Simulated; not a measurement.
**RbBiS$_{2}$: distorted cells**

All numbers below come from an electronic-structure code, DFT PBEsol, scalar-relativistic, plane waves, PAW.

Cutoff 420 eV; k points 9×9×9 on the computed 4-atom cell (Γ-centred); Gaussian smearing, width 0.02 eV; no spin polarisation.

Reference cell:

```yaml
crystal:
  lattice:
    - [2.07775, 1.19959, 7.71385]
    - [-2.07775, 1.19959, 7.71385]
    - [0.00000, -2.39917, 7.71385]
  atoms:
    - { symbol: Rb, position: [0.50000, 0.50000, 0.50000] }
    - { symbol: Bi, position: [0.00000, 0.00000, 0.00000] }
    - { symbol: S, position: [0.73385, 0.73385, 0.73385] }
    - { symbol: S, position: [0.26615, 0.26615, 0.26615] }
```

Each variant moves atoms of this cell by the vectors given, if any (Å), and then applies a symmetric strain (tensor components, Cartesian axes). The reference cell isn't relaxed at this level. Energies are per atom at zero smearing, counted from the lowest variant. Pressure is positive in compression.

1. strain (xx yy zz yz xz xy, %) 6.30 6.30 0.30 0.00 0.00 0.00; moves: S3 (0.000, 0.000, -0.042); S4 (0.000, 0.000, 0.042)
2. strain (xx yy zz yz xz xy, %) -2.92 -2.92 -1.42 0.00 0.00 0.00; moves: S3 (0.000, 0.000, 0.354); S4 (0.000, 0.000, -0.354)
3. strain (xx yy zz yz xz xy, %) -1.04 -1.04 1.96 0.00 0.00 0.00; moves: S3 (0.000, 0.000, 0.354); S4 (0.000, 0.000, -0.354)
4. strain (xx yy zz yz xz xy, %) 2.46 2.46 -6.54 0.00 0.00 0.00; moves: S3 (0.000, 0.000, 0.042); S4 (0.000, 0.000, -0.042)
5. strain (xx yy zz yz xz xy, %) -3.94 -3.94 -0.94 0.00 0.00 0.00; moves: S3 (0.000, 0.000, 0.354); S4 (0.000, 0.000, -0.354)

```json
{"result": "A", "ΔE (meV/atom)": "69.6", "P (GPa)": "-5.09", "largest force (eV/Å)": "0.26", "gap on mesh (eV)": "0.96"}
{"result": "B", "ΔE (meV/atom)": "0.0", "P (GPa)": "-0.84", "largest force (eV/Å)": "0.18", "gap on mesh (eV)": "1.03"}
{"result": "C", "ΔE (meV/atom)": "169.3", "P (GPa)": "-0.83", "largest force (eV/Å)": "2.28", "gap on mesh (eV)": "1.85"}
{"result": "D", "ΔE (meV/atom)": "176.5", "P (GPa)": "-0.09", "largest force (eV/Å)": "2.32", "gap on mesh (eV)": "1.92"}
{"result": "E", "ΔE (meV/atom)": "209.1", "P (GPa)": "-3.95", "largest force (eV/Å)": "2.32", "gap on mesh (eV)": "1.83"}
```

Q: Which variant gave which result?

A: A is 1, B is 4, C is 2, D is 5, E is 3. The pressure falls as the cell grows: from the smallest volume to the largest the variants are 5, 2, 4, 3, 1.

Spin-orbit coupling is left out, which matters for the bands of heavy elements. An odd mesh misses points on the zone edge, so a gap read on it can be too wide.

Run times: 5 timed runs behind this (PBEsol single point; inputs of 4 atoms) took 21 to 33 s of wall time each (median 23 s), on one thread (processor not recorded). Launch command: `dft run input.yaml --threads 1 --pin off --max-ram 1331MiB --backend cpu --events-out ev --progress --plain --runs-dir out`. The program was a development build.
